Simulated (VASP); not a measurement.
Wanted: the native input for a VASP 6.6.1 run.

```
Task                   : band structure
Functional             : PBE
Potentials or basis    : VASP PAW PBE potentials, release 64 (Ru_pv, Si)
Cutoff                 : 520 eV
k mesh                 : 7 × 7 × 7
Occupations            : fermi-dirac, width 0.05 eV
Spin                   : spin-orbit coupling, no magnetisation
Further INCAR settings : ALGO = Fast; EDIFF = 1e-07
```

The structure of SiRu lies in POSCAR:

```
SiRu
1.0
    2.9161240700      0.0000000000      0.0000000000
    0.0000000000      2.9161240700      0.0000000000
    0.0000000000      0.0000000000      2.9161240700
Ru Si
1 1
Direct
    0.0000000000      0.0000000000      0.0000000000
    0.5000000000      0.5000000000      0.5000000000
```

The cell comes from a database or a generator and needn't be the stable form of this composition.

These files were run (other wordings do the same):

INCAR

```
SYSTEM = SiRu
PREC = Accurate
ENCUT = 520
EDIFF = 1E-7
ISMEAR = -1
SIGMA = 0.05
LREAL = .FALSE.
LASPH = .TRUE.
NELM = 60
ALGO = Fast
ISIF = 2
LWAVE = .FALSE.
LCHARG = .FALSE.
LNONCOLLINEAR = .TRUE.
MAGMOM = 0 0 0 0 0 0
LORBIT = 11
LSORBIT = .TRUE.
GGA_COMPAT = .FALSE.
LMAXMIX = 4
GGA = PE
```

KPOINTS

```
Automatic mesh
0
G
  7 7 7
  0 0 0
```

KPOINTS_OPT

```
path GXMGRX,MR
15
line-mode
reciprocal
 0.0000000000  0.0000000000  0.0000000000  G
 0.0000000000  0.5000000000  0.0000000000  X

 0.0000000000  0.5000000000  0.0000000000  X
 0.5000000000  0.5000000000  0.0000000000  M

 0.5000000000  0.5000000000  0.0000000000  M
 0.0000000000  0.0000000000  0.0000000000  G

 0.0000000000  0.0000000000  0.0000000000  G
 0.5000000000  0.5000000000  0.5000000000  R

 0.5000000000  0.5000000000  0.5000000000  R
 0.0000000000  0.5000000000  0.0000000000  X

 0.5000000000  0.5000000000  0.0000000000  M
 0.5000000000  0.5000000000  0.5000000000  R
```

Potentials or basis: VASP PAW PBE potentials, release 64 (Ru_pv, Si).

The run is started by

```console
$ cat potpaw_PBE.64/Ru_pv/POTCAR potpaw_PBE.64/Si/POTCAR > POTCAR
$ mpirun -np 1 vasp_ncl > vasp.out
```

Results of the run:

The pressure is 6.8 GPa. The valence electrons inside the program's atomic spheres are Ru 12.89; Si 1.58.

Wall time 35 s on 1 thread of Intel(R) Xeon(R) 6975P-C (Granite Rapids), on a shared host, peak memory 0.22 GiB.
